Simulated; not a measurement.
## MgO with Gd replacing Mg: Gradients and hyperfine constants around a point defect

Defect: Gd replacing Mg, cell charge +1, 54 atoms; a supercell of MgO (rock salt type, Fm-3m) built from a refined structure from the COD, with the ions relaxed around the defect (PBE).

Space group Fm-3m (No. 225); a = 12.6510 Å.

```csv
site,Wyckoff,site symmetry,x,y,z
Gd,4a,m-3m,0.0000,0.0000,0.0000
Mg2,48h,m.m2,0.1704,0.1704,0.0000
Mg5,32f,.3m,0.3335,0.1665,0.1665
Mg15,24e,4m.m,0.5000,0.5000,0.3354
O28,32f,.3m,0.1663,0.1663,0.1663
O30,24e,4m.m,0.5000,0.5000,0.1750
O32,48i,m.m2,0.5000,0.3336,0.3336
O41,4b,m-3m,0.5000,0.5000,0.5000
```

One atom of each set is listed; the run and its k-mesh use a cell of 54 atoms with edges of 8.95, 8.95, 8.95 Å.

Method: Kohn–Sham DFT, PBE, plane waves and PAW, scalar-relativistic, collinear spin, 420 eV cutoff, Γ-centred 3×3×3 k-points, Fermi–Dirac smearing 0.01 eV, cell charge +1. Start moments as typed (μB): 7 on each Gd, none on the rest.

Conventions: |V_zz| ≥ |V_yy| ≥ |V_xx|, η = (V_xx − V_yy)/V_zz, C_Q = eQV_zz/h.

Moments used: Q(157Gd) = 1350 mb; Q(17O) = -25.58 mb; Q(25Mg) = 199.4 mb.

A_iso = (2μ₀/3) g_e μB g_N μN ρ_s(0)/(2S h), the Fermi-contact part, from the all-electron spin density at the nucleus; none is given for heavy atoms that carry spin.

(1) List the sites by distance from the defect with their parameters.

Answers

(1) The cell carries 7 unpaired electrons (S = 7/2).

| site | atoms alike | distance (Å) | to the next image (Å) | V_zz (10²¹ V/m²) | η | C_Q (MHz) | m (μB) | A_iso (MHz) |
| --- | --- | --- | --- | --- | --- | --- | --- | --- |
| Gd | 1 | 0.00 | 8.95 | 0.00 | – | 0 | 6.72 | – |
| O30 | 6 | 2.21 | 7.54 | -2.66 | 0.00 | 1.64 | 0.01 | 0.4 (17O) |
| Mg2 | 12 | 3.05 | 5.90 | 0.36 | 0.06 | 1.73 | 0.00 | 0.0 (25Mg) |
| O28 | 8 | 3.64 | 6.33 | 0.14 | 0.00 | -0.090 | 0.00 | 0.0 (17O) |
| Mg15 | 6 | 4.24 | 6.66 | -0.54 | 0.00 | -2.61 | 0.00 | 0.0 (25Mg) |
| O32 | 12 | 4.72 | 4.72 | -0.63 | 0.31 | 0.388 | 0.00 | 0.0 (17O) |
| Mg5 | 8 | 5.16 | 5.16 | <0.005 | – | ≈0 | 0.00 | 0.0 (25Mg) |
| O41 | 1 | 6.33 | 6.33 | 0.00 | – | 0 | 0.00 | 0.0 (17O) |

In the pure host every site is cubic and has no gradient, so all of these come from the defect and its images.

The impurity has 6 O at 2.21 Å.

The defect repeats with the cell of 54 atoms, so it feels its images. O32, Mg5 and O41 lie about as near to a second image as to the first, so V_zz and η there (zeros too) aren't those beside a lone defect. The relaxation keeps the site symmetry m-3m of the start, so the impurity can't leave its site; a start off the site could end lower. A uniform background compensates the cell's charge. Without spin–orbit coupling the gradients at and beside Gd can be off by some per cent, at some sites by more. The cell keeps the host's lattice, and with the defect in it the PBE pressure is 11 GPa (in a charged cell this depends on the convention for the mean potential). Semilocal functionals spread defect spins too far and underestimate core polarisation. Measured constants also hold orbital terms, which on transition-metal ions can be as large as the contact part and opposite in sign. On Gd A_iso is a small difference of large parts, and can be wrong severalfold and even in sign.

Time and hardware: the run behind this (54 atoms in its input) needed 72 s on 4 threads of Intel Xeon 6975P-C (Granite Rapids). Launch command: `dft run input.yaml --threads 4 --pin off --max-ram 8192MiB --backend cpu --events-out ev --progress --plain --runs-dir out`. The machine was shared, and the program was a development build.
